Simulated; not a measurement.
**EuS: the effect of functional**

EuS:

```
CELL_PARAMETERS angstrom
0.00000 2.93825 2.93825
2.93825 0.00000 2.93825
2.93825 2.93825 0.00000
ATOMIC_POSITIONS crystal
Eu 0.00000 0.00000 0.00000
S 0.50000 0.50000 0.50000
```

The cell isn't the ideal one: volume scaled by 0.96.

Alike in all runs:

- Program: an electronic-structure code
- Task: single point
- Potentials or basis: all-electron LAPW, scalar-relativistic
- Cutoff: 212 eV (chosen from the basis error)
- Basis error allowed: 0.001 eV/atom
- k mesh: 8 × 8 × 8
- Occupations: fermi-dirac, width 0.05 eV
- Spin: collinear spin, ferromagnetic start
- Starting moments: [7.0, 0.0] μB

```csv
functional,pressure (GPa),moment (μB)
LDA,-5.9,6.95
PBEsol,-3.8,6.96
r2SCAN,?,?
```

What does the run with functional r2SCAN give?

Pressure 0.0 GPa; moment 6.99 μB.

Caveats: an open f shell can end in a state above the lowest; a cell with one magnetic atom can't hold antiferromagnetic order, which such compounds often take.

Runs at the PBE level aren't shown here.

Wall time of the runs with 2 atoms in the input: LDA single point, 9.3 s; PBEsol single point, 10 s; r2SCAN single point, 20 s. They ran on 2 threads of Intel Xeon Platinum 8488C (Sapphire Rapids). The times give a sense of scale, and aren't a controlled comparison. The hosts were shared with other jobs. The program was a development build.
